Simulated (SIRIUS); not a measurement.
# TiAu (Pm-3m) in SIRIUS: reference runs, part 2 of 2

SIRIUS 7.12.0.

### Step 3. Single point, PBE (atoms moved at random)

The input, sirius.json:

```json
{
  "control": {
    "processing_unit": "cpu",
    "std_evp_solver_name": "lapack",
    "gen_evp_solver_name": "lapack",
    "verbosity": 2,
    "print_forces": true,
    "ortho_rf": true,
    "use_second_variation": true,
    "rmt_max": 3.0,
    "num_bands_to_print": 24,
    "save_wf": true
  },
  "parameters": {
    "electronic_structure_method": "full_potential_lapwlo",
    "xc_functionals": ["XC_GGA_X_PBE", "XC_GGA_C_PBE"],
    "core_relativity": "dirac",
    "valence_relativity": "iora",
    "num_fv_states": 34,
    "smearing": "fermi_dirac",
    "smearing_width": 0.0018374661,
    "pw_cutoff": 20,
    "gk_cutoff": 3.67,
    "lmax_apw": 11,
    "lmax_rho": 8,
    "lmax_pot": 8,
    "num_mag_dims": 0,
    "auto_rmt": 0,
    "ngridk": [8, 8, 8],
    "shiftk": [0, 0, 0],
    "num_dft_iter": 80,
    "energy_tol": 1e-07,
    "density_tol": 1e-05,
    "use_symmetry": true
  },
  "settings": {"tol_ne": 1e-10},
  "iterative_solver": {"type": "exact"},
  "mixer": {"type": "anderson", "beta": 0.5, "max_history": 8},
  "unit_cell": {
    "lattice_vectors": [[6.1491688095, 0.0, 0.0], [0.0, 6.1491688095, 0.0], [0.0, 0.0, 6.1491688095]],
    "atom_types": ["Au", "Ti"],
    "atom_files": {"Au": "Au.json", "Ti": "Ti.json"},
    "atoms": {"Au": [[0.004254, -0.013781, 0.007394]], "Ti": [[0.50773, 0.502898, 0.501756]]}
  }
}
```

The input, Au.json:

```json
{
  "name": "gold",
  "symbol": "Au",
  "number": 79,
  "mass": 196.966569,
  "rmin": 1e-06,
  "rmt": 2.65,
  "nrmt": 800,
  "rinf": 13.44,
  "core": "1s2s2p3s3p3d4s4p4d",
  "valence": [
    {"basis": [{"enu": 0.11, "dme": 0, "n": 0, "auto": 0}, {"enu": 0.11, "dme": 1, "n": 0, "auto": 0}]},
    {"l": 0, "n": 1, "basis": [{"enu": 0.21, "dme": 0, "n": 0, "auto": 0}]},
    {"l": 1, "n": 2, "basis": [{"enu": 0.21, "dme": 0, "n": 0, "auto": 0}]},
    {"l": 2, "n": 3, "basis": [{"enu": 0.21, "dme": 0, "n": 0, "auto": 0}]},
    {"l": 3, "n": 4, "basis": [{"enu": 0.21, "dme": 0, "n": 0, "auto": 0}]},
    {"l": 4, "n": 5, "basis": [{"enu": 0.21, "dme": 0, "n": 0, "auto": 0}]}
  ],
  "lo": [
    {"l": 0, "basis": [{"enu": 0.21, "dme": 0, "n": 0, "auto": 0}, {"enu": 0.21, "dme": 1, "n": 0, "auto": 0}]},
    {
      "l": 0,
      "basis": [{"enu": -3.5444, "dme": 0, "n": 5, "auto": 1}, {"enu": -3.5444, "dme": 1, "n": 5, "auto": 1}]
    },
    {
      "l": 0,
      "basis": [{"enu": -3.5444, "dme": 1, "n": 5, "auto": 1}, {"enu": 0.21, "dme": 0, "n": 0, "auto": 0}]
    },
    {"l": 0, "basis": [{"enu": 0.21, "dme": 0, "n": 0, "auto": 0}, {"enu": 2.4884, "dme": 0, "n": 0, "auto": 0}]},
    {"l": 1, "basis": [{"enu": 0.21, "dme": 0, "n": 0, "auto": 0}, {"enu": 0.21, "dme": 1, "n": 0, "auto": 0}]},
    {
      "l": 1,
      "basis": [{"enu": -1.7679, "dme": 0, "n": 5, "auto": 1}, {"enu": -1.7679, "dme": 1, "n": 5, "auto": 1}]
    },
    {
      "l": 1,
      "basis": [{"enu": -1.7679, "dme": 1, "n": 5, "auto": 1}, {"enu": 0.21, "dme": 0, "n": 0, "auto": 0}]
    },
    {"l": 1, "basis": [{"enu": 0.21, "dme": 0, "n": 0, "auto": 0}, {"enu": 2.8301, "dme": 0, "n": 0, "auto": 0}]},
    {"l": 2, "basis": [{"enu": 0.21, "dme": 0, "n": 0, "auto": 0}, {"enu": 0.21, "dme": 1, "n": 0, "auto": 0}]},
    {"l": 2, "basis": [{"enu": 0.21, "dme": 1, "n": 0, "auto": 0}, {"enu": 0.21, "dme": 2, "n": 0, "auto": 0}]},
    {"l": 2, "basis": [{"enu": 0.21, "dme": 0, "n": 0, "auto": 0}, {"enu": 2.4314, "dme": 0, "n": 0, "auto": 0}]},
    {"l": 3, "basis": [{"enu": 0.21, "dme": 0, "n": 0, "auto": 0}, {"enu": 0.21, "dme": 1, "n": 0, "auto": 0}]},
    {
      "l": 3,
      "basis": [{"enu": -2.5791, "dme": 0, "n": 4, "auto": 1}, {"enu": -2.5791, "dme": 1, "n": 4, "auto": 1}]
    },
    {
      "l": 3,
      "basis": [{"enu": -2.5791, "dme": 1, "n": 4, "auto": 1}, {"enu": 0.21, "dme": 0, "n": 0, "auto": 0}]
    },
    {"l": 3, "basis": [{"enu": 0.21, "dme": 0, "n": 0, "auto": 0}, {"enu": 3.5137, "dme": 0, "n": 0, "auto": 0}]},
    {"l": 4, "basis": [{"enu": 0.21, "dme": 0, "n": 0, "auto": 0}, {"enu": 0.21, "dme": 1, "n": 0, "auto": 0}]},
    {"l": 4, "basis": [{"enu": 0.21, "dme": 0, "n": 0, "auto": 0}, {"enu": 2.9441, "dme": 0, "n": 0, "auto": 0}]}
  ],
  "free_atom": [... radial grid and density of the free atom, the start of the SCF ...]
}
```

The input, Ti.json:

```json
{
  "name": "titanium",
  "symbol": "Ti",
  "number": 22,
  "mass": 47.867,
  "rmin": 1e-06,
  "rmt": 2.4,
  "nrmt": 800,
  "rinf": 17.51,
  "core": "1s2s2p",
  "valence": [
    {"basis": [{"enu": 0.11, "dme": 0, "n": 0, "auto": 0}, {"enu": 0.11, "dme": 1, "n": 0, "auto": 0}]},
    {"l": 0, "n": 1, "basis": [{"enu": 0.21, "dme": 0, "n": 0, "auto": 0}]},
    {"l": 1, "n": 2, "basis": [{"enu": 0.21, "dme": 0, "n": 0, "auto": 0}]},
    {"l": 2, "n": 3, "basis": [{"enu": 0.21, "dme": 0, "n": 0, "auto": 0}]},
    {"l": 3, "n": 4, "basis": [{"enu": 0.21, "dme": 0, "n": 0, "auto": 0}]}
  ],
  "lo": [
    {"l": 0, "basis": [{"enu": 0.21, "dme": 0, "n": 0, "auto": 0}, {"enu": 0.21, "dme": 1, "n": 0, "auto": 0}]},
    {
      "l": 0,
      "basis": [{"enu": -1.9103, "dme": 0, "n": 3, "auto": 1}, {"enu": -1.9103, "dme": 1, "n": 3, "auto": 1}]
    },
    {
      "l": 0,
      "basis": [{"enu": -1.9103, "dme": 1, "n": 3, "auto": 1}, {"enu": 0.21, "dme": 0, "n": 0, "auto": 0}]
    },
    {"l": 0, "basis": [{"enu": 0.21, "dme": 0, "n": 0, "auto": 0}, {"enu": 2.9878, "dme": 0, "n": 0, "auto": 0}]},
    {"l": 1, "basis": [{"enu": 0.21, "dme": 0, "n": 0, "auto": 0}, {"enu": 0.21, "dme": 1, "n": 0, "auto": 0}]},
    {
      "l": 1,
      "basis": [{"enu": -1.0503, "dme": 0, "n": 3, "auto": 1}, {"enu": -1.0503, "dme": 1, "n": 3, "auto": 1}]
    },
    {
      "l": 1,
      "basis": [{"enu": -1.0503, "dme": 1, "n": 3, "auto": 1}, {"enu": 0.21, "dme": 0, "n": 0, "auto": 0}]
    },
    {"l": 1, "basis": [{"enu": 0.21, "dme": 0, "n": 0, "auto": 0}, {"enu": 3.4044, "dme": 0, "n": 0, "auto": 0}]},
    {"l": 2, "basis": [{"enu": 0.21, "dme": 0, "n": 0, "auto": 0}, {"enu": 0.21, "dme": 1, "n": 0, "auto": 0}]},
    {"l": 2, "basis": [{"enu": 0.21, "dme": 1, "n": 0, "auto": 0}, {"enu": 0.21, "dme": 2, "n": 0, "auto": 0}]},
    {"l": 2, "basis": [{"enu": 0.21, "dme": 0, "n": 0, "auto": 0}, {"enu": 2.9183, "dme": 0, "n": 0, "auto": 0}]},
    {"l": 3, "basis": [{"enu": 0.21, "dme": 0, "n": 0, "auto": 0}, {"enu": 0.21, "dme": 1, "n": 0, "auto": 0}]},
    {"l": 3, "basis": [{"enu": 0.21, "dme": 0, "n": 0, "auto": 0}, {"enu": 3.2308, "dme": 0, "n": 0, "auto": 0}]}
  ],
  "free_atom": [... radial grid and density of the free atom, the start of the SCF ...]
}
```

The input, sirius_start.json:

```json
{
  "control": {
    "processing_unit": "cpu",
    "std_evp_solver_name": "lapack",
    "gen_evp_solver_name": "lapack",
    "verbosity": 1,
    "print_forces": false,
    "ortho_rf": true,
    "use_second_variation": true,
    "rmt_max": 3.0,
    "num_bands_to_print": 24,
    "save_wf": false
  },
  "parameters": {
    "electronic_structure_method": "full_potential_lapwlo",
    "xc_functionals": ["XC_LDA_X", "XC_LDA_C_PW"],
    "core_relativity": "dirac",
    "valence_relativity": "iora",
    "num_fv_states": 34,
    "smearing": "fermi_dirac",
    "smearing_width": 0.0055123983,
    "pw_cutoff": 20,
    "gk_cutoff": 2.93,
    "lmax_apw": 11,
    "lmax_rho": 8,
    "lmax_pot": 8,
    "num_mag_dims": 0,
    "auto_rmt": 0,
    "ngridk": [3, 3, 3],
    "shiftk": [0, 0, 0],
    "num_dft_iter": 30,
    "energy_tol": 0.01,
    "density_tol": 0.05,
    "use_symmetry": true
  },
  "settings": {"tol_ne": 1e-10},
  "iterative_solver": {"type": "exact"},
  "mixer": {"type": "anderson", "beta": 0.5, "max_history": 8},
  "unit_cell": {
    "lattice_vectors": [[6.1491688095, 0.0, 0.0], [0.0, 6.1491688095, 0.0], [0.0, 0.0, 6.1491688095]],
    "atom_types": ["Au", "Ti"],
    "atom_files": {"Au": "Au.json", "Ti": "Ti.json"},
    "atoms": {"Au": [[0.004254, -0.013781, 0.007394]], "Ti": [[0.50773, 0.502898, 0.501756]]}
  }
}
```

Potentials or basis: all-electron FP-LAPW, apw+lo standard.

Started as:

```
OMP_NUM_THREADS=1 sirius.scf --input=sirius_start.json --output=start.json
OMP_NUM_THREADS=1 sirius.scf --input=sirius.json --output=output.json --task=1
```

Log:

```text
[info] SIRIUS version : 7.12.0
[info] number of MPI ranks           : 1
[info] MPI grid                      : 1 1
[info] maximum number of OMP threads : 1
[fft] FFT context for density and potential
[fft] =====================================
[fft]   plane wave cutoff                     : 20
[fft]   grid size                             : 45 45 45   total : 91125
[fft]   grid limits                           : -22 22   -22 22   -22 22
[fft]   number of G-vectors within the cutoff : 31439
[fft]   number of G-shells                    : 850
[fft] FFT context for coarse grid
[fft] =====================================
[fft]   plane wave cutoff                     : 7.34
[fft]   grid size                             : 18 18 18   total : 5832
[fft]   grid limits                           : -8 9   -8 9   -8 9
[fft]   number of G-vectors within the cutoff : 1551
[fft]   number of G-shells                    : 63
[unit cell] lattice vectors
[unit cell]   a1 :       6.1491688095      0.0000000000      0.0000000000
[unit cell]   a2 :       0.0000000000      6.1491688095      0.0000000000
[unit cell]   a3 :       0.0000000000      0.0000000000      6.1491688095
[unit cell] reciprocal lattice vectors
[unit cell]   b1 :       1.0217942460      0.0000000000      0.0000000000
[unit cell]   b2 :       0.0000000000      1.0217942460      0.0000000000
[unit cell]   b3 :       0.0000000000      0.0000000000      1.0217942460
[unit cell] unit cell volume :       232.51407464 [a.u.^3]
[unit cell] 1/sqrt(omega)    :         0.06558060
[unit cell] MT volume        :       135.85765071 (58.43%)
[unit cell] IT volume        :        96.65642393 (41.57%)
[unit cell] number of atom types : 2
[unit cell] type id : 0 symbol : Au mt_radius :   2.650000 num_atoms : 1
[unit cell] type id : 1 symbol : Ti mt_radius :   2.400000 num_atoms : 1
[unit cell] total number of atoms : 2
[unit cell] number of symmetry classes : 2
[unit cell] atom id  type id  class id             position                      vector_field
[unit cell] ------------------------------------------------------------------------------------------
[... 614 lines left out ...]
[generate_core_charge_density] atom class : 0
[generate_core_charge_density]   n,l,k : 1 0 1  energy :       -2963.78857144
[generate_core_charge_density]   n,l,k : 2 0 1  energy :        -522.20254286
[generate_core_charge_density]   n,l,k : 2 1 1  energy :        -500.66874397
[generate_core_charge_density]   n,l,k : 2 1 2  energy :        -433.19467239
[generate_core_charge_density]   n,l,k : 3 0 1  energy :        -122.94974507
[generate_core_charge_density]   n,l,k : 3 1 1  energy :        -113.28587702
[generate_core_charge_density]   n,l,k : 3 1 2  energy :         -98.39466934
[generate_core_charge_density]   n,l,k : 3 2 2  energy :         -82.38646005
[generate_core_charge_density]   n,l,k : 3 2 3  energy :         -79.18646970
[generate_core_charge_density]   n,l,k : 4 0 1  energy :         -26.38309183
[generate_core_charge_density]   n,l,k : 4 1 1  energy :         -22.26340496
[... 37 lines left out ...]
[find] valence_eval_sum               :     -60.43469750
[find] core_eval_sum                  :  -12154.52095873
[find] kinetic energy                 :   22747.25703027
[find] enuc                           :  -25026.72962761
[find] <rho|V^{XC}>                   :    -532.98237608
[find] <rho|E^{XC}>                   :    -407.67094521
[find] <mag|B^{XC}>                   :       0.00000000
[find] <rho|V^{H}>                    :  -34429.23031042
[find] smearing (-TS)                 :      -0.00122942
[find] SCF correction                 :      -0.00000264
[find] Total energy                   :  -19901.75870039 (Ha),  -39803.51740078 (Ry)
[find] Free energy (E-TS)             :  -19901.75992981 (Ha),  -39803.51985963 (Ry)
[find] band gap (eV)                  :       0.00000000
[find] Efermi                         :       0.33116895
[find] iteration : 10, RMS (target) : 2.0773e-07 (1.0000e-05) , energy difference (target) : 3.4175e-08 (1.0000e-07)
[find] converged after 11 SCF iterations!
[find] Charges and magnetic moments
[find] --------------------------------------------------------------------------------
[find] atom      charge    core leakage
[find] --------------------------------------------------------------------------------
[find]    0   78.044598    8.371493e-09
[find]    1   20.238843    5.917406e-10
[find] total core leakage    : 8.96323329e-09
[find] interstitial charge   : 2.716555
[find] total charge          : 100.999996
[find] Energy
[find] --------------------------------------------------------------------------------
[find] valence_eval_sum               :     -60.43469750
[find] core_eval_sum                  :  -12154.52095873
[find] kinetic energy                 :   22747.25703027
[find] enuc                           :  -25026.72962761
[find] <rho|V^{XC}>                   :    -532.98237608
[find] <rho|E^{XC}>                   :    -407.67094521
[find] <mag|B^{XC}>                   :       0.00000000
[find] <rho|V^{H}>                    :  -34429.23031042
[find] smearing (-TS)                 :      -0.00122942
[find] SCF correction                 :      -0.00000264
[find] Total energy                   :  -19901.75870039 (Ha),  -39803.51740078 (Ry)
[find] Free energy (E-TS)             :  -19901.75992981 (Ha),  -39803.51985963 (Ry)
[find] band gap (eV)                  :       0.00000000
[find] Efermi                         :       0.33116895
[ground_state]
[ground_state] ==== total Forces in Ha/bohr =====
[ground_state] atom:    0, force:       0.0006158      0.0028749     -0.0009968
[ground_state] atom:    1, force:      -0.0006157     -0.0028739      0.0009965
[ground_state] ==== contribution from density =====
[ground_state] atom:    0, force:      -0.0039484     -0.0183788      0.0063892
[ground_state] atom:    1, force:      -0.0004729     -0.0023025      0.0007681
[ground_state] ==== contribution from Hartree potential =====
[ground_state] atom:    0, force:       0.0064453      0.0302757     -0.0104370
[ground_state] atom:    1, force:      -0.0013957     -0.0065476      0.0022598
[ground_state] ==== contribution from IBS =====
[ground_state] atom:    0, force:      -0.0018811     -0.0090221      0.0030510
[ground_state] atom:    1, force:       0.0012529      0.0059761     -0.0020314
```

Run time: 5 min. Hardware: 1 thread of Arm Neoverse V2, shared host; peak memory 1.2 GiB.

What came out:

- Free energy: -541554.4764 eV
- Largest force: 0.160 eV/Å
- Band gap on the k mesh: none (metal or under the smearing width)
- All electrons inside the program's atomic spheres: Au 78.04; Ti 20.24 (radii Au 2.65, Ti 2.4 bohr)

Forces in eV/Å, atoms in the order of the input:
```
Au   0.032  0.148 -0.051
Ti  -0.032 -0.148  0.051
```

The run has no spin-orbit coupling, so splittings on Au are missing.
